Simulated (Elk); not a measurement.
## Doping HfCo through the nuclear charge of Co

The nuclei carry fractional charges, and the cell as many electrons: an alchemical model of alloying.

The cell is held:

```
cell (Å)
  3.1640 0.0000 0.0000
  0.0000 3.1640 0.0000
  0.0000 0.0000 3.1640
atom  nuclear charge  fractional position
  1  72.00  0.5000 0.5000 0.5000
  2  27.00  0.0000 0.0000 0.0000
```

The cell is entry 1525530 of the Crystallography Open Database, unrelaxed.

Level of theory: DFT with PBE, scalar-relativistic, in Elk 11.2.3 (with local patches); a Γ-centred 10×10×10 k mesh, Fermi–Dirac smearing of 0.054 eV, R·Kmax = 7.5, lmax = 8, sphere radii Hf 2.64, Co 2.27 bohr, spin-polarised from start moments Co2 up. all-electron APW+lo with Dirac cores.

Other magnetic orders may lie lower. Spin–orbit coupling is left out of the bands (the Dirac cores keep it), which matters for the heavy atoms. Elk's basis wasn't converged run by run.

Atom 2 changes charge, and the electrons follow. A fractional atom takes the basis of the next heavier element. The Hf 4d5/2 level counts as depth below the Fermi level (valence top where gapped). N(EF) comes from the interpolated density of states, gaps from the mesh and a band path.

```csv
charges,gap (eV),"N(EF), interpolated DOS (states/eV/atom)","sphere electrons − Z, atom 2",interstitial electrons,moment (μB/cell),Hf 4d5/2 (eV)
26.70 (Fe–Co),0.00,0.52,-1.064,2.946,0.73,196.91
26.95 (Fe–Co),0.00,0.78,-1.042,2.931,?,197.09
27.00 (Co),0.00,0.87,-1.033,2.926,0.79,197.11
27.10 (Co–Ni),0.00,1.00,?,2.914,0.62,197.11
27.40 (Co–Ni),0.00,1.13,-0.966,2.883,0.07,197.12
host + 0.40 e on a uniform background,0.00,1.21,-0.922,3.061,0.49,197.23
```

Task: Give the missing entry: row "27.10 (Co–Ni)", column "sphere electrons − Z, atom 2".

Result: -1.013.

Task: What belongs in the row "26.95 (Fe–Co)", column "moment (μB/cell)"?

Result: 0.84.

Timing: 6 timed runs behind this (inputs of 2 atoms) needed 4.3 to 4.9 min of wall time each (median 4.6 min), on one thread of Arm Neoverse N1. Launch command: `OMP_NUM_THREADS=1 elk`. The machines were shared with other jobs, which can slow a run.
